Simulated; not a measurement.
Runs of the program on CrSBr. The structure is orthorhombic, space group Pmmn (No. 59). Conventional cell: a = 3.540 Å, b = 4.755 Å, c = 8.394 Å, α = 90.00°, β = 90.00°, γ = 90.00°. Br (site symmetry mm2) has 2 Cr at 2.51 Å as nearest neighbours. Cr (site symmetry mm2) is surrounded by 4 S at 2.39 to 2.42 Å and 2 Br at 2.51 Å. S (site symmetry mm2) is surrounded by 4 Cr at 2.39 to 2.42 Å. The cell is a database's computed one.

```tsv
level	gap on the mesh (eV)	pressure (GPa)	moment (μB)	largest force (eV/Å)
r2SCAN	1.07	-0.1	6.00	0.02
PBE	0.45	(d)	6.00	(c)
LDA	0.16	(a)	6.00	0.50
PBEsol	(b)	-2.9	6.00	0.34
```

Alike in all rows: task band structure; potentials or basis all-electron LAPW, scalar-relativistic; spin collinear, ferromagnetic start; cell as given; k mesh 8 × 6 × 3; cutoff (eV) 258; smearing fermi-dirac 0.05 eV; basis error allowed 0.002 eV/atom.

Fill in the values left out.

(a) -5.3; (b) 0.32; (c) 0.14; (d) 0.2.

Caveats: only a ferromagnetic start was run, and an antiferromagnetic order may lie lower in energy.

A k mesh can miss the band edges, and the runs leave out spin-orbit coupling on Br.

Wall time of the runs with 6 atoms in the input: LDA band structure, 61 s; PBE band structure, 69 s; PBEsol band structure, 82 s; r2SCAN band structure, 90 s. They ran on 4 threads of AMD EPYC 7R13 (Zen 3). The times give a sense of scale, and aren't a controlled comparison. The hosts were shared with other jobs. The program was a development build.
